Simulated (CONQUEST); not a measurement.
The system is SnS2 (Berndtite-2T).

```
CELL_PARAMETERS angstrom
3.63900 0.00000 0.00000
0.00000 5.86800 0.00000
0.00000 0.00000 6.30293
ATOMIC_POSITIONS crystal
Sn 0.49345 0.00451 0.49508
Sn 0.99345 0.00451 0.99508
S 0.00239 0.74897 0.33016
S 0.50239 0.74897 0.83016
S 0.49968 0.24460 0.16807
S 0.99968 0.24460 0.66807
```

The cell isn't the ideal one: atoms moved at random, drawn with an rms of 0.05 Å.

Base run:

```yaml
Program: CONQUEST 1.3
Functional: PBE
Potentials_or_basis: PseudoDojo NC PBE, DZP, multi-site functions of range 5 bohr, grid cutoff 120 Ha
k_mesh: 7 × 5 × 4
Occupations: fermi-dirac, width 0.05 eV
Spin: no spin polarisation
```

Its results: band gap on the k mesh 2.09 eV; pressure 9.3 GPa; largest force 1.426 eV/Å.

Task: The run is repeated on the same cell with these changes: potentials or basis from PseudoDojo NC PBE, DZP, multi-site functions of range 5 bohr, grid cutoff 120 Ha to PseudoDojo NC PBE, DZP, multi-site functions of range 8 bohr, grid cutoff 120 Ha. What comes out?

Result: Band gap on the k mesh 1.39 eV; pressure 7.3 GPa; largest force 1.212 eV/Å.

Caveats: multi-site functions contract the basis, which raises the energy a little and makes forces and stress less exact; spin-orbit coupling is left out, which moves the levels of the heavy elements; an odd mesh through Γ misses points on the zone boundary, where band edges often lie; the basis of atomic orbitals isn't converged, which shifts pressures, moduli and gaps.

Of two timed runs behind this (PBE single point), the shorter needed 45 s of wall time and the longer 63 s, on one thread of Intel Xeon Platinum 8488C (Sapphire Rapids). Launch command: `Conquest`. The hosts were shared with other jobs, which can slow a run.
